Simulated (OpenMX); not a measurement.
## CaTiF6 under changes of volume

One of the cells (16.988 Å³/atom); the others are scaled copies at fixed shape and fractional positions:

```
Ca Ti F
1.0
     2.88550    1.66594    4.71200
    -2.88550    1.66594    4.71200
     0.00000   -3.33189    4.71200
Ca Ti F
1 1 6
Direct
  0.60527 0.56691 0.48924
  0.99599 0.07417 0.92609
  0.20076 0.68265 0.20573
  0.14871 0.25853 0.83804
  0.78981 0.17381 0.21756
  0.83503 0.31322 0.71586
  0.18626 0.68289 0.83472
  0.73817 0.74782 0.27276
```

- Program: OpenMX 3.8.5
- Functional: LDA
- Potentials or basis: OpenMX 2013 LDA set, Ca9.0-s3p2d1, Ti7.0-s3p2d2, F6.0-s2p2d1, fixed grid of 56 × 56 × 56 points
- k mesh: 7 × 7 × 7
- Occupations: fermi-dirac, width 0.05 eV
- Spin: no spin polarisation

```tsv
volume (Å³/atom)	energy over the lowest point (meV/atom)	gap on the mesh (eV)	largest force (eV/Å)
15.969	622.25	2.67	53.430
16.309	496.53	2.56	51.736
16.648	?	?	?
16.988	273.58	2.35	48.521
17.328	174.90	2.24	46.993
17.668	83.89	2.14	45.511
18.008	0.00	2.04	44.085
```

Task: What does the run at 16.648 Å³/atom give?

Result: Energy over the lowest point 380.55 meV/atom; gap on the mesh 2.45 eV; largest force 50.096 eV/Å.

Worked out: A Birch-Murnaghan fit of order 3 (a polynomial in V^(-2/3)) to the other rows has no minimum within the range. It gives 380.74 meV/atom at 16.648 Å³/atom, against the run's 380.55. A straight line through the other rows of the gap, of slope -5.25 eV per unit of ln V (its deformation potential), gives 2.45 eV, against the run's 2.45.

Energies are extrapolated to zero smearing.

Caveats: an odd mesh through Γ misses points on the zone boundary, where band edges often lie; the basis of atomic orbitals isn't converged, which shifts pressures, moduli and gaps; forces of over 1 eV/Å show positions far from the minimum, so gaps and moduli don't describe the material at rest.

Timing: 7 timed runs behind this (LDA single point; inputs of 8 atoms) took 4 to 4.9 min of wall time each (median 4.5 min), on one thread of Intel Xeon 6975P-C (Granite Rapids). Launch command: `openmx CaTiF6.dat -nt 1 > CaTiF6.std`. The hosts were shared with other jobs.
